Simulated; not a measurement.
**Compressing VIr**

Computed with DFT PBEsol, scalar-relativistic, plane waves, PAW. Run with 420 eV cutoff, 16×16×12 k-mesh, Gaussian smearing of 0.10 eV, no spin polarisation.

Reference structure (relaxed):

```yaml
crystal:
  lattice:
    - [2.72013, 0.00000, 0.00000]
    - [0.00000, 2.72013, 0.00000]
    - [0.00000, 0.00000, 3.63422]
  atoms:
    - { symbol: V, position: [0.50000, 0.50000, 0.50000] }
    - { symbol: Ir, position: [0.00000, 0.00000, 0.00000] }
```

Cell and atoms are relaxed at each pressure within the symmetry of the start, at zero temperature, so transitions that lower the symmetry aren't seen. The k-mesh given is that at zero pressure and may differ at others. a, b and c are the lengths of the cell vectors above. ΔH is E + PV over the energy at zero pressure.

Spin–orbit coupling is left out, which can shift energies with elements as heavy as these.

| P (GPa) | V (Å³/atom) | V/V0 | a (Å) | b (Å) | c (Å) | ΔH (eV/atom) |
| --- | --- | --- | --- | --- | --- | --- |
| -2 | 13.54 | 1.007 | 2.726 | 2.726 | 3.642 | -0.168 |
| 0 | 13.44 | 1.000 | 2.720 | 2.720 | 3.634 | 0.000 |
| 2 | ? | ? | ? | ? | ? | ? |
| 5 | ? | ? | ? | ? | ? | ? |
| 10 | 13.03 | 0.969 | 2.692 | 2.692 | 3.598 | 0.826 |
| 20 | 12.68 | 0.943 | 2.667 | 2.667 | 3.566 | 1.628 |
| 40 | 12.10 | 0.900 | 2.626 | 2.626 | 3.511 | 3.174 |

What stands in the row for 2 GPa?

V 13.36 Å³/atom; V/V0 0.994; a 2.714 Å; b 2.714 Å; c 3.626 Å; ΔH 0.167 eV/atom.

What stands in the row for 5 GPa?

V 13.23 Å³/atom; V/V0 0.984; a 2.706 Å; b 2.706 Å; c 3.616 Å; ΔH 0.416 eV/atom.

Timing: 7 of the runs behind this (inputs of 2 atoms) needed 50 to 84 s of wall time each (median 68 s), on one thread (processor not recorded). Among them: PBEsol cell relaxation, 81 s. Launch command: `dft run input.yaml --threads 1 --pin off --max-ram 1331MiB --backend cpu --events-out ev --progress --plain --runs-dir out`. The program was a development build.
